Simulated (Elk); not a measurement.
**ZnCu: near-edge spectrum at the Zn L3 edge**

```xyz
2
Lattice="1.4880 -2.1213 0.0000 1.4880 2.1213 0.0000 0.0000 0.0000 4.1407" Properties=species:S:1:pos:R:3 pbc="T T T"
Zn    1.4880    0.0000    2.0704
Cu    0.0000    0.0000    0.0000
```

Atom numbers follow the list: Zn1, Cu2.

Structure from Materials Project entry mp-1215462 (possibly hypothetical), not relaxed further.

Theory: DFT, PBE, all-electron APW+lo, Dirac cores, scalar-relativistic bands with second-variational spin-orbit coupling (Elk 11.2.3 with local patches).

Settings: a Γ-centred 12×12×7 k mesh, Fermi–Dirac smearing of 0.272 eV, R·Kmax = 8 on the mean sphere radius, lmax = 10, no spin polarisation; no run of a second program bears this one out, and levels, gaps and moments can depend on Elk's basis and start; second-variational spin–orbit splittings of p shells run somewhat low.

The Zn 2p shell is put among the bands by a local orbital, and Im ε is summed over dipole transitions between independent particles: no core hole and no many-body shifts, Lorentzian width 0.27 eV, then smoothed by a Gaussian of σ = 0.45 eV. The mean is that of the xx, yy and zz components. Energies count from the threshold (the core level to the lowest empty state), 993 eV on the Kohn–Sham scale; measured edges lie higher. Transitions from the deeper spin–orbit partner start 23.5 eV higher and lie outside the range shown. Heights depend on the basis, and the smearing of the occupations adds weight just under the threshold. Peak positions grow less certain, by 1 to 2 eV, past some 12 eV over an onset, and fine ripples come from the finite k mesh.

Where do the distinct peaks (prominence of 5 units or more within the range shown) of the orientation-averaged spectrum lie (height, with the largest as 100)?

4.2 eV (91), 13.6 eV (100).

Tabulate the spectrum, scaled to 100 at the maximum of the mean.


```
E − threshold (eV)  mean  E ∥ x  E ∥ y  E ∥ z
              -1.3     6      7      7      6
              -0.3    23     23     23     21
               0.8    44     44     45     42
               1.8    72     74     79     62
               2.9    89     91     93     85
               4.0    90     89     92     90
               5.0    87     87     88     86
               6.1    85     85     84     84
               7.2    82     82     82     82
               8.2    79     80     79     79
               9.3    69     70     67     69
              10.4    79     80     75     81
              11.4    89     90     88     88
              12.5    94     96     92     94
              13.6   100     99     98    103
              14.6    90     88     91     91
              15.7    83     81     83     84
              16.7    72     68     75     73
              17.8    66     64     68     65
```

Run time: the Elk run behind this (2 atoms in its input) took 20 min of wall time on one thread (processor not recorded).
